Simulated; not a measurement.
Runs of the program on YAu. The structure is cubic, space group Pm-3m (No. 221). The conventional cell has a = 3.559 Å, b = 3.559 Å, c = 3.559 Å, α = 90.00°, β = 90.00°, γ = 90.00°. Au (site symmetry m-3m) has 8 Y at 3.08 Å as nearest neighbours. Around Y (site symmetry m-3m) lie 8 Au at 3.08 Å.

```csv
task,level,cell,k mesh,smearing,gap on the mesh (eV),pressure (GPa)
single point,RPBE,as given,8 × 8 × 8,gaussian 0.05 eV,none,5.9
single point,RPBE+D3(BJ),volume scaled by 1.08,8 × 8 × 8,methfessel-paxton 0.1 eV,none,(a)
single point,PBEsol,as given,8 × 8 × 8,gaussian 0.02 eV,none,-1.1
phonons,PBE+D3(BJ),as given,6 × 6 × 6,methfessel-paxton 0.2 eV,none,-
```

Alike in all rows: potentials or basis built-in PAW; no spin polarisation; cutoff (eV) 420.

Estimate the missing entries.

(a) -26.4.

Caveats: the PAW data sets come from PBE, with cores solved anew for the run's functional, which leaves a small shift of forces and pressure (some runs); pairwise dispersion overbinds metals, which lowers pressure and volume (some runs); so large a pressure means that the cell lies far from this level's equilibrium, or that cutoff or potentials fall short (some runs).

A k mesh can miss the band edges, and the runs leave out spin-orbit coupling on Au, Y.

A gap of «none» marks a metal or a gap under the smearing width.

Wall times: PBEsol single point (2 atoms), 0.92 s; RPBE+D3(BJ) single point (2 atoms), 1.1 s; RPBE single point (2 atoms), 1.2 s; PBE+D3(BJ) phonon run, 4.4 s. They ran on 2 threads of Arm Neoverse V2. The times give a sense of scale, and aren't a controlled comparison. The hosts were shared, so the times are rough. The program was a development build.
